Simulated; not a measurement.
Crystal: CuO.

```
Cu O
1.0
     2.87950    0.00000    0.00000
     0.03907    2.87928    0.00000
     0.01750    0.01724    5.17634
Cu O
2 2
Direct
  0.00000 0.50000 0.00000
  0.50000 0.00000 0.50000
  0.99842 0.00167 0.74989
  0.00158 0.99833 0.25011
```

The cell comes from a database or a generator and needn't be the stable form of this composition.

Base run:

* Program: an electronic-structure code
* Functional: r2SCAN
* Potentials or basis: built-in PAW
* Cutoff: 500 eV (not typed: the program's choice for these potentials)
* k mesh: 9 × 9 × 5
* Occupations: fermi-dirac, width 0.05 eV
* Spin: no spin polarisation

Its results: band gap on the k mesh none (metal or under the smearing width); pressure -0.7 GPa; largest force 0.012 eV/Å.

Problem. The run is repeated on the same cell with these changes: functional from r2SCAN to PBE; cutoff from 500 eV (not typed: the program's choice for these potentials) to 250 eV. What comes out?

Solution. Band gap on the k mesh none (metal or under the smearing width); pressure 3.7 GPa; largest force 0.013 eV/Å.

Caveats: the run has no spin polarisation; semilocal functionals often make such compounds metallic where correlation or magnetic order opens a gap, which also shifts bond lengths; the PAW data sets come from PBE, with cores solved anew for the run's functional, which leaves a small shift of forces and pressure (some runs); the pressure holds a Pulay correction of +174.5 GPa for the finite cutoff (some runs); the cutoff lies under the one recommended for these potentials (some runs).

Wall times with 4 atoms in the input: PBE single point, 4.3 s; r2SCAN band structure, 28 s. They ran on 2 threads of Arm Neoverse V1. Launch command: `dft run input.yaml --threads 2 --pin off --max-ram 5632MiB --backend cpu --events-out ev --progress --plain --runs-dir out`. The times give a sense of scale, and aren't a controlled comparison. The hosts were shared, so the times are rough. The program was a development build.
